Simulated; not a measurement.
Crystal: Yb3PbO.

```
Pb Yb O
1.0
     4.85867    0.00000    0.00000
     0.00000    4.85867    0.00000
     0.00000    0.00000    4.85867
Pb Yb O
1 3 1
Direct
  0.00000 0.00000 0.00000
  0.50000 0.50000 0.00000
  0.50000 0.00000 0.50000
  0.00000 0.50000 0.50000
  0.50000 0.50000 0.50000
```

```yaml
Program: an electronic-structure code
Task: single point
Functional: PBE
Potentials_or_basis: built-in PAW
Cutoff: "420 eV (not typed: the program's choice for these potentials)"
k_mesh: 6 × 6 × 6
Occupations: fermi-dirac, width 0.05 eV
Spin: collinear spin, ferromagnetic start
Starting_moments: "[0.0, 1.0, 1.0, 1.0, 0.0] μB"
```

On this cell: pressure -0.6 GPa; largest force zero by symmetry; net moment 0.00 μB per cell; band gap on the k mesh none (metal or under the smearing width).

The same run follows on a disturbed copy (atoms moved at random, drawn with an rms of 0.05 Å):

```
Pb Yb O
1.0
     4.85867    0.00000    0.00000
     0.00000    4.85867    0.00000
     0.00000    0.00000    4.85867
Pb Yb O
1 3 1
Cartesian
  -0.0103 -0.0075 -0.0040
  2.3978 2.4300 -0.0056
  2.4093 0.0125 2.3745
  0.0205 2.4306 2.4208
  2.4391 2.4023 2.4359
```

**Question.** What changes?

**Answer.** The energy (extrapolated to zero smearing) moves by +2.7 meV/atom; pressure -0.6 GPa; largest force 0.254 eV/Å; net moment 0.00 μB per cell; band gap on the k mesh none (metal or under the smearing width).

Forces in eV/Å, atoms in the order of the input:
```
Pb  -0.005  0.010 -0.053
Yb   0.163 -0.003 -0.098
Yb   0.124 -0.109  0.193
Yb  -0.229 -0.005  0.036
O   -0.054  0.107 -0.079
```

Caveats: without U or exact exchange the f levels are misplaced, which can close gaps and shift moments and volumes; the starting moments weren't kept.

Run times: of two timed runs behind this (PBE single point; inputs of 5 atoms), the shorter needed 17 s of wall time and the longer 3.5 min, on 2 threads of Arm Neoverse V1. Launch command: `dft run input.yaml --threads 2 --pin off --max-ram 5120MiB --backend cpu --events-out ev --progress --plain --runs-dir out`. The hosts were shared, so the times are rough. The program was a development build.
